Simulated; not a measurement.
# LiNbZnO4: 17O NMR of the central transition

Cell: a computed structure from the Materials Project (it need not be an observed phase).

Space group P4_322 (No. 95); a = 6.1719, c = 8.5054 Å.

```
site  Wyckoff  site symmetry       x       y       z
  Li       4a            .2.  0.2194  0.0000  0.2500
  Nb       4b            .2.  0.7868  0.5000  0.7500
  Zn       4c            ..2  0.2591  0.2591  0.6250
 O13       8d              1  0.2658  0.5174  0.4835
 O18       8d              1  0.0166  0.7367  0.2468
```

One atom of each set is listed.

All values are calculated (DFT, r2SCAN, plane waves and PAW, scalar-relativistic, 500 eV cutoff, Γ-centred 4×4×3 k-points, Fermi–Dirac smearing 0.02 eV), not measured.

17O has I = 5/2 and Q = -25.58 mb (Pyykkö 2018); at 16.4 T its Larmor frequency is ν₀ = 94.7 MHz. Only the quadrupole interaction is simulated: positions count from each site's isotropic chemical shift, and J coupling is left out, as are shift anisotropy and dipolar coupling, which fast spinning averages.

(1) Simulate the second-order pattern (fast magic-angle spinning, Gaussian broadening 0.05 kHz) of site O18 (1 Nb at 1.90 Å, 1 Zn at 1.99 Å, 2 Li at 2.05–2.17 Å).

Answers

(1) The calculation gives C_Q = -2.44 MHz and η = 0.44, so ν_Q = 0.367 MHz and the centre of gravity lies at -4.25 ppm (-0.403 kHz).

| offset (kHz) | height |
| --- | --- |
| -1.025 | 0 |
| -0.991 | 2 |
| -0.958 | 7 |
| -0.924 | 9 |
| -0.891 | 9 |
| -0.857 | 10 |
| -0.824 | 10 |
| -0.790 | 11 |
| -0.757 | 19 |
| -0.723 | 31 |
| -0.690 | 37 |
| -0.656 | 40 |
| -0.623 | 46 |
| -0.589 | 57 |
| -0.556 | 86 |
| -0.522 | 99 |
| -0.489 | 82 |
| -0.455 | 74 |
| -0.421 | 71 |
| -0.388 | 72 |
| -0.354 | 75 |
| -0.321 | 86 |
| -0.287 | 100 |
| -0.254 | 91 |
| -0.220 | 74 |
| -0.187 | 64 |
| -0.153 | 58 |
| -0.120 | 53 |
| -0.086 | 48 |
| -0.053 | 32 |
| -0.019 | 7 |
| 0.014 | 0 |

At this cell the r2SCAN pressure is -8 GPa, so with r2SCAN the cell would shrink if it were relaxed. The entry's cell may itself be off. The largest force is 0.8 eV/Å, so the atoms aren't at the calculated equilibrium and relaxing them would move these values. Without spin–orbit coupling (the program notes it for Nb) the gradients can shift by some per cent, and by up to a factor of two, as the program warns.

Time and hardware: the run behind this (28 atoms in its input) took 66 s (wall time) on one thread of Intel Xeon 6975P-C (Granite Rapids). Launch command: `dft run input.yaml --threads 1 --pin off --max-ram 2560MiB --backend cpu --events-out ev --progress --plain --runs-dir out`. The host was shared, so the time is rough. The program was a development build.
